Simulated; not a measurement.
Space group R-3c:H (No. 167). a = 6.664 Å, b = 6.664 Å, c = 17.888 Å, α = 90.00°, β = 90.00°, γ = 120.00°
```csv
atom,site,symmetry,x,y,z
In,12c,3.,0.6667,0.3333,0.1884
S,18e,.2,0.6312,0.6667,0.4167
```

Equation of state of this In2S3 structure (not necessarily the ground state), with shape and atoms relaxed at each volume where symmetry leaves them free. All numbers below come from DFT PBE, scalar-relativistic, plane waves, PAW.

Settings: cutoff 420 eV, Γ-centred mesh 6×6×6 on the computed 10-atom cell, Gaussian smearing of 0.01 eV; no spin polarisation.

```tsv
V (Å³/atom)	E − E(largest V) (meV/atom)	P (GPa)	gap on mesh (eV)
20.178	50.55	12.02	1.17
20.866	7.25	8.26	0.93
21.554	-21.08	5.04	0.69
22.241	-36.66	2.31	0.47
22.929	-41.47	0.00	0.25
23.617	-37.19	-1.94	0.06
24.305	-25.41	-3.52	0.00
25.222	0.00	-5.28	0.00
```

Question: Fit a third-order Birch–Murnaghan equation to E(V).

Answer: V0 = 22.93 Å³/atom, B0 = 70 GPa, B0' = 4.7.

Time and hardware: 8 of the runs behind this (inputs of 10 atoms) took 39 to 86 s of wall time each (median 74 s), on 2 threads of Arm Neoverse V1 or Arm Neoverse V2. The hosts were shared, and the program was a development build.
